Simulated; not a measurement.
Crystal: Zr2Al.

```
CELL_PARAMETERS angstrom
4.89978 0.00000 0.00000
-2.44989 4.24333 0.00000
0.00000 0.00000 5.93566
ATOMIC_POSITIONS crystal
Zr 0.66667 0.33333 0.25000
Zr 0.33333 0.66667 0.75000
Zr 0.00000 0.00000 0.50000
Zr 0.00000 0.00000 0.00000
Al 0.66667 0.33333 0.75000
Al 0.33333 0.66667 0.25000
```

The cell comes from a database or a generator and needn't be the stable form of this composition.

```yaml
Program: an electronic-structure code
Task: single point
Functional: PBE
Potentials_or_basis: built-in PAW
Cutoff: "420 eV (not typed: the program's choice for these potentials)"
k_mesh: 6 × 6 × 5
Occupations: fermi-dirac, width 0.05 eV
Spin: no spin polarisation
```

On this cell: pressure 0.3 GPa; largest force under 0.003 eV/Å; band gap on the k mesh none (metal or under the smearing width).

The same run follows on a disturbed copy (atoms moved at random, drawn with an rms of 0.05 Å):

```
CELL_PARAMETERS angstrom
4.89978 0.00000 0.00000
-2.44989 4.24333 0.00000
0.00000 0.00000 5.93566
ATOMIC_POSITIONS crystal
Zr 0.67347 0.32943 0.25860
Zr 0.33168 0.66937 0.75723
Zr 0.01189 0.99600 0.50297
Zr 0.99604 0.98892 0.99825
Al 0.65695 0.33937 0.75909
Al 0.33237 0.65571 0.25159
```

Task: What changes?

Result: The energy (extrapolated to zero smearing) moves by +9.3 meV/atom; pressure 0.4 GPa; largest force 0.483 eV/Å; band gap on the k mesh none (metal or under the smearing width).

Forces in eV/Å, atoms in the order of the input:
```
Zr  -0.150 -0.182 -0.236
Zr  -0.028 -0.102 -0.364
Zr  -0.319  0.035  0.105
Zr  -0.021  0.242  0.417
Al   0.424 -0.194 -0.090
Al   0.095  0.200  0.167
```

Stress tensor (GPa, compression positive):
```
 0.92 -0.21 -0.01
-0.21  0.20  0.05
-0.01  0.05  0.17
```

Time and hardware: of two timed runs behind this (PBE single point; inputs of 6 atoms), the shorter took 2 s of wall time and the longer 12 s, on 2 threads of Intel Xeon Platinum 8581C (Emerald Rapids). Launch command: `dft run input.yaml --threads 2 --pin off --max-ram 5120MiB --backend cpu --events-out ev --progress --plain --runs-dir out`. The hosts were shared, so the times are rough. The program was a development build.
